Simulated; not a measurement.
## Does this entry for Si3N4 lie near equilibrium?

The cell is a COD entry, atoms as given.

Space group P31c (No. 159); a = 7.7696, c = 5.6318 Å, γ = 120.00°.

```csv
site,Wyckoff,site symmetry,x,y,z
Si1,6c,1,0.0805,0.5093,0.6914
Si7,6c,1,0.2535,0.1693,0.4709
N13,2a,3..,0.0000,0.0000,0.5000
N15,2b,3..,0.3333,0.6667,0.6402
N17,6c,1,0.6570,0.6128,0.4648
N23,6c,1,0.3128,0.3159,0.7356
```

One atom of each set is listed.

Level of theory: DFT, PBE, plane waves and PAW, scalar-relativistic, 420 eV cutoff, Γ-centred 4×4×5 k-points, Fermi–Dirac smearing 0.02 eV.

Question: Do the atoms and the cell lie near the calculated equilibrium?

Answer: No. The largest force is 3.2 eV/Å, on atom 7 (Si: 4 N at 1.64–1.79 Å), and the pressure is 4.9 GPa, with principal stresses up to 8 GPa in size. Such values can come from imprecise or misplaced coordinates, missing atoms or a wrong setting of the space group; the run alone doesn't tell which, and gradients calculated on this entry can't be taken for those of the compound at ambient conditions.

The run behind this (28 atoms in its input) took 60 s on one thread of Arm Neoverse V2. The command was `dft run input.yaml --threads 1 --pin off --max-ram 2560MiB --backend cpu --events-out ev --progress --plain --runs-dir out`. The host was shared, and the program was a development build.
